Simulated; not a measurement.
A plane-wave DFT run (scalar-relativistic PAW potentials unless the input names others): input and command.

```yaml
crystal:
  lattice:
    - [0.0, 2.6837233921, 2.6149099718]
    - [2.6837233921, 0.0, 2.6149099718]
    - [2.6837233921, 2.6837233921, 0.0]
  atoms:
    - { symbol: Ga, position: [0.0, 0.0, 0.0] }
    - { symbol: P, position: [0.75, 0.75, 0.75] }
basis:
  ecutwfc: 420
kpoints:
  mp_grid: { grid: [8, 8, 8] }
hamiltonian:
  xc: pbe
scf:
  occupations: { method: fixed }
  max_iter: 100
output:
  forces: true
  eigenvalues: true
  stress: true
```

```bash
dft run input.yaml --threads 2 --pin off --max-ram 5120MiB --backend cpu --events-out ev --progress --plain --runs-dir out
```

Abridged log:
```
Pseudopotentials: kind: paw
Pseudopotential: Ga, paw, valence charge 13, recommended cutoff 420 eV (normal)
Pseudopotential: P, paw, valence charge 5, recommended cutoff 420 eV (normal)
Functional definition: PBE
Crystal: 2 atoms, lattice volume = 37.667 Å³
Basis set: ecut = 420 eV, 733 PW (Γ), exchange–correlation on 54×54×54 points (8 copies of the dense FFT grid, shifted against one another)
Bands: 13, of which v1, the nominal top of the filled ones, is band 9 counted from 1 (8 counted from 0)
Symmetry: 8 space group operations
Space group: I-4m2 (ITA 119), of the structure as read, at distance tolerance 3.4e-5 Å
k-points: 59 of 512 (time reversal used)
Initial density: superposition of atomic densities (neutral atoms: chi_scale 0, normalization atom), corrected by the library's trained network
Initial wavefunctions: pseudopotential atomic-orbital guess
Functional: x = pbe(κ = 0.804, μ = 0.21951497), c = pbe(β = 0.06672455)
SCF iter   1: F=—  HF=-4539.440501 eV  |F-HF|=—  |Δ(HF+E_count)|=         —  Δρ=1.52e-3  dr2=1.09e-3  ethr=1.77e-3  ⟨swp⟩=5.0  Hψ=4095  notcnv=0  defer=105
SCF iter   2: F=—  HF=-4539.439427 eV  |F-HF|=—  |Δ(HF+E_count)|=   1.07e-3  Δρ=1.61e-3  dr2=5.62e-4  ethr=6.07e-6  ⟨swp⟩=2.9  Hψ=2035  notcnv=0  defer=118
SCF iter   3: F=—  HF=-4539.439160 eV  |F-HF|=—  |Δ(HF+E_count)|=   2.66e-4  Δρ=6.63e-4  dr2=8.52e-5  ethr=3.12e-6  ⟨swp⟩=2.0  Hψ=1421  notcnv=0  defer=118
SCF iter   4: F=—  HF=-4539.439193 eV  |F-HF|=—  |Δ(HF+E_count)|=   3.29e-5  Δρ=2.13e-4  dr2=9.76e-6  ethr=4.73e-7  ⟨swp⟩=2.0  Hψ=1416  notcnv=0  defer=114
SCF iter   5: F=—  HF=-4539.439189 eV  |F-HF|=—  |Δ(HF+E_count)|=   4.48e-6  Δρ=5.26e-5  dr2=8.64e-7  ethr=5.42e-8  ⟨swp⟩=2.0  Hψ=1202  notcnv=0  defer=113
SCF iter   6: F=—  HF=-4539.439189 eV  |F-HF|=—  |Δ(HF+E_count)|=   8.61e-8  Δρ=3.53e-5  dr2=2.23e-7  ethr=4.80e-9  ⟨swp⟩=2.3  Hψ=1020  notcnv=0  defer=113
SCF iter   7: F=-4539.439189 eV  HF=-4539.439189 eV  |F-HF|=1.40e-8  |Δ(HF+E_count)|=   8.13e-8  Δρ=8.43e-6  dr2=1.23e-8  ethr=5.56e-10  ⟨swp⟩=9.1  Hψ=4712  notcnv=0
SCF 1 converged in 7 iterations: F = -4539.439189 eV  dr2 = 1.23e-8
SCF converged after 7 iterations
Free energy (F): -4539.439189 eV
Harris-Foulkes:  -4539.439189 eV  (|F-HF|=1.40e-8)
Internal energy: -4539.439189 eV  (E = F + TS)
E sigma→0 (E₀):  -4539.439189 eV
Fermi energy:    8.131798 eV
--- Forces (eV/Å), atoms counted from 1 ---
  atom   1  Ga     0.00000000     0.00000000     0.00000000
  atom   2  P      0.00000000     0.00000000     0.00000000
--- Stress (GPa, compression-positive) ---
        9.289092       0.000000       0.000000
        0.000000       9.289092       0.000000
        0.000000       0.000000      11.077811
  P = ⅓ Tr σ = 9.8853 GPa (98.853 kbar)
```

One setting here is unusual or wrong in general: fixed occupations typed without regard to the gap (scf.occupations: {"method": "gaussian", "width": 0.05} → {"method": "fixed"}). For this cell it did little harm to the result: the run converged in 7 SCF iterations (reference: 7) with an energy at zero smearing within 0.01 meV/atom of the reference's, pressure 9.89 GPa, largest force 0.000 eV/Å, gap on the mesh 1.26 eV. A reference run from the same start on usual settings converged with pressure 9.89 GPa, largest force 0.000 eV/Å, gap on the mesh 1.26 eV.

It took 2 s on 2 threads of Intel(R) Xeon(R) Platinum 8488C (Sapphire Rapids), on a shared host, peak memory 0.35 GiB.